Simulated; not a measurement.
**⁵¹V NMR of the central transition in VO₂F**

Cell: a Materials Project structure (computed, not necessarily an observed phase).

```xyz
16
Lattice="5.1625 0.0000 0.0000 2.5113 4.5994 0.0000 2.2777 1.2720 8.7115" Properties=species:S:1:pos:R:3 pbc="T T T"
V     2.4419    1.4476    8.6440
V     7.5762    4.6664    6.4419
V     4.8595    3.1787    4.3090
V     2.4350    1.6704    2.1186
O     8.5121    5.4187    7.6500
O     7.8556    2.7521    7.6837
O     5.3658    4.4071    3.3259
O     4.5736    1.3118    5.4636
O     2.0935    2.9294    1.1200
O     3.8024    3.9837    5.4379
O     1.4209    0.3415    1.1254
O     3.5449    2.4512    3.2532
F     6.4200    3.2370    5.4821
F     3.9999    1.0038    1.1071
F     6.1124    1.7943    3.2819
F     5.8998    4.7141    7.6039
```

Sites (sets of like atoms) are named by element and the number of their first atom in this list.

Computed with an electronic-structure code: DFT, PBEsol, plane waves and PAW, scalar-relativistic, 420 eV cutoff, Γ-centred 6×5×3 k-points, Fermi–Dirac smearing 0.02 eV.

⁵¹V has I = 7/2 and Q = -52.00 mb (Pyykkö 2018); at 14.1 T its Larmor frequency is ν₀ = 158.1 MHz. Only the quadrupole interaction is simulated: positions count from each site's isotropic chemical shift, and J coupling is left out, as are shift anisotropy and dipolar coupling, which fast spinning averages.

(1) Simulate the second-order pattern (fast magic-angle spinning, Gaussian broadening 0.1 kHz) of site V1 (3 O at 1.64–1.99 Å, 2 F at 1.94–1.96 Å; also 1 O at 2.27 Å).

Results:

(1) The calculation gives C_Q = -11.0 MHz and η = 0.64, so ν_Q = 0.787 MHz and the centre of gravity lies at -14.1 ppm (-2.23 kHz).

offset (kHz), height and a bar:
```
   -5.475          0 
   -5.228          4 #
   -4.982          8 ##
   -4.735          8 ##
   -4.489         13 ####
   -4.242         23 #######
   -3.995         25 #######
   -3.749         27 ########
   -3.502         29 #########
   -3.256         34 ##########
   -3.009         44 #############
   -2.763        100 ##############################
   -2.516         73 ######################
   -2.269         69 #####################
   -2.023         80 ########################
   -1.776         79 ########################
   -1.530         57 #################
   -1.283         49 ###############
   -1.037         43 #############
   -0.790         39 ############
   -0.543         36 ###########
   -0.297         34 ##########
   -0.050         11 ###
    0.196          0
```

At this cell the PBEsol pressure is -9 GPa, so with PBEsol the cell would shrink if it were relaxed. The largest force is 1.6 eV/Å, so the atoms aren't at the calculated equilibrium and relaxing them would move these values.

The run behind this (16 atoms in its input) took 2 min on one thread of Arm Neoverse V2. The command was `dft run input.yaml --threads 1 --pin off --max-ram 2560MiB --backend cpu --events-out ev --progress --plain --runs-dir out`. The host was shared, so the time is rough. The program was a development build.
